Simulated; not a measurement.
## EuMg2Bi2

Computed with an electronic-structure code (plane waves, PAW, 500 eV cutoff): r²SCAN, scalar-relativistic, collinear spin, 8×8×4 k-mesh, Gaussian smearing of 0.05 eV; PAW files: the program's generated set soft_2.

```yaml
crystal:
  lattice:
    - [4.79720, 0.00000, 0.00000]
    - [-2.39860, 4.15449, 0.00000]
    - [0.00000, 0.00000, 7.86082]
  atoms:
    - { symbol: Eu, position: [0.00000, 0.00000, 0.00000] }
    - { symbol: Mg, position: [0.66667, 0.33333, 0.62756] }
    - { symbol: Mg, position: [0.33333, 0.66667, 0.37244] }
    - { symbol: Bi, position: [0.66667, 0.33333, 0.24956] }
    - { symbol: Bi, position: [0.33333, 0.66667, 0.75044] }
```

The chain of runs began from a measured cell (COD), expanded in volume.

Magnetic state: ferromagnetic, site spin moments Eu 6.95 μB.

The cell has space group P-3m1 (read at 0.01 Å). In it the stress is -0.02, -0.02, -0.02, 0.00, 0.00, 0.00 GPa and the largest force component 0.000 eV/Å. Each change below starts from this cell, without further relaxation. Stress is in GPa, positive in compression, in the order xx, yy, zz, yz, xz, xy; energies are counted from the cell above.

Problem. What happens when atom 2 (Mg) is moved by 0.08 Å along z?

Solution. The energy changes by 11.5 meV per cell, and the force on it along the shift is -0.278 eV/Å (−F/u = 3.48 eV/Å²). Stress: 0.08, 0.08, -0.25, 0.00, 0.00, 0.00. The gap on the mesh goes from 0.16 eV to 0.15 eV (close to the smearing width).
| atom | Fx (eV/Å) | Fy | Fz |
| --- | --- | --- | --- |
| Eu1 | 0.000 | 0.000 | 0.097 |
| Mg2 | 0.000 | 0.000 | -0.278 |
| Mg3 | 0.000 | 0.000 | -0.012 |
| Bi4 | 0.000 | 0.000 | 0.121 |
| Bi5 | 0.000 | 0.000 | 0.072 |
In a harmonic crystal the energy would rise by −½F·u = ½ × 3.48 × 0.08² eV = 11.1 meV, close to the run's value; the rest is anharmonic or numerical.

Problem. A single strain component, atoms carried along, gave the stress 0.00, -0.01, -0.02, 0.01, -0.16, -0.60. Which component, and about how large?

Solution. An engineering strain of 2 % in xy; the energy changes by 5.9 meV per cell.

Problem. All atoms and the cell are disturbed at random:
```xyz
5
Lattice="4.7473 0.0423 0.0556 -2.3371 4.2075 -0.0363 0.0911 -0.0160 7.8620" Properties=species:S:1:pos:R:3 pbc="T T T"
Eu    0.0331   -0.0432    0.0661
Mg    2.4041    1.5591    4.9652
Mg    0.0412    2.7004    2.8483
Bi    2.4368    1.4795    1.9203
Bi    0.0874    2.7717    5.9627
```
Give the energy change, the stress and the forces.

Solution. 197.1 meV per cell; stress 1.75, -1.05, -0.70, 0.58, -0.96, -0.82 GPa. The gap on the mesh goes from 0.16 eV to 0.09 eV (close to the smearing width).
```tsv
atom	Fx (eV/Å)	Fy	Fz
Eu1	-0.042	0.158	-0.340
Mg2	0.283	-0.531	-0.046
Mg3	0.054	0.534	0.396
Bi4	-0.120	-0.558	0.329
Bi5	-0.175	0.398	-0.339
```

Semilocal functionals without a U place occupied f levels too high and empty ones too low, so gaps that touch them come out too small. For elements this heavy, spin–orbit coupling would shift levels and gaps; it isn't included here. The run wasn't fully tested for a lower electronic state. Site moments are of spin, integrated over atomic spheres. Spin–orbit coupling shifts the heavy anion's p levels by more than this gap and may close it. No antiparallel order was tried.

Time and hardware: 4 timed runs behind this (inputs of 5 atoms) took 27 s to 2.7 min of wall time each, on 4 threads of Arm Neoverse V2. Launch command: `dft run input.yaml --threads 4 --pin off --max-ram 7168MiB --backend cpu --events-out ev --progress --plain --runs-dir out`. The hosts were shared, and the program was a development build.
